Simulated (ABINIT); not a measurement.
Set up this calculation in ABINIT 10.8.3 (patched build), as the native input.

| Quantity | Value |
| --- | --- |
| Task | relaxation of cell and atoms |
| Functional | LDA |
| Potentials or basis | JTH PAW LDA v2.0 |
| Cutoff | 707 eV |
| k mesh | 7 × 7 × 5 |
| Occupations | fermi-dirac, width 0.05 eV |
| Spin | collinear spin, ferromagnetic start |
| Starting moments | [0.6, 4.0] μB |
| Cell freedom (optcell) | 2 |
| Cutoff smearing ecutsm (Ha) | 0.5 |
| Optimiser (ionmov) | 22 |
| Force stop (Ha/bohr) | 0.0002 |
| Fine-grid cutoff | 1306.15 eV |

MnIr:

```
Ir Mn
1.0
     2.72590    0.00000    0.00000
     0.00000    2.72590    0.00000
     0.00000    0.00000    3.64300
Ir Mn
1 1
Cartesian
  0.0000 0.0000 0.0000
  1.3629 1.3629 1.8215
```

These files were run (other wordings do the same):

run.abi

```
# Pseudopotentials
pp_dirpath "./"
pseudos "Ir.LDA_PW-JTH.xml, Mn.LDA_PW-JTH.xml"

# Structure
acell 2.7258966415 2.7258966415 3.643 Angstrom
rprim
     1.0000000000     0.0000000000     0.0000000000
     0.0000000000     1.0000000000     0.0000000000
     0.0000000000     0.0000000000     1.0000000000
ntypat 2
znucl 77 25
natom 2
typat 1 2
xred
     0.0000000000     0.0000000000     0.0000000000
     0.5000000000     0.5000000000     0.5000000000
chkprim 0
chksymtnons 0
tolsym 1.0e-6

# Plane-wave basis
ecut 26.0
pawecutdg 48.0
pawovlp -1

# k points
kptopt 1
ngkpt 7 7 5
nshiftk 1
shiftk 0.0 0.0 0.0

# Exchange and correlation
ixc 7

# Bands and occupations
nband 21
occopt 3
tsmear 0.05 eV

# Spin
nsppol 2
spinat
     0.0000000000     0.0000000000     0.6000000000
     0.0000000000     0.0000000000     4.0000000000

# SCF cycle
nstep 100
tolvrs 1.0e-9

# Output
iomode 3
prtwf 0
prtden 0
prteig 0
prtebands 0
enunit 2

# Relaxation
ionmov 22
ntime 60
tolmxf 0.0002
optcell 2
dilatmx 1.08
ecutsm 0.5
```

Potentials or basis: JTH PAW LDA v2.0.

The run is started by

```bash
$ mpirun --bind-to none -np 4 abinit run.abi > log 2>&1
```

It gave:

```yaml
Relaxed_volume: 12.16 Å³/atom
Relaxed_cell: a = 2.603 Å, b = 2.603 Å, c = 3.590 Å, α = 90.00°, β = 90.00°, γ = 90.00°
Space_group_after_relaxing_to_0.05_Å: P4/mmm (No. 123)
Energy_gained_by_relaxing: 142.8 meV/atom
Ionic_steps: 5
Pressure_after_relaxing: 0.0 GPa
Band_gap_on_the_k_mesh: none (metal or under the smearing width)
Net_moment: 0.99 μB per cell
Site_moments: Ir -0.06; Mn +1.02 μB
```

Caveat: small starting moments can end in a higher magnetic state in this program; the moment fell far below its start of 4 μB, so a state of higher moment may lie lower in energy; the atomic spheres overlap.

It took 89 s on 4 MPI ranks on Arm Neoverse V2 (shared host), peak memory 0.44 GiB a rank.
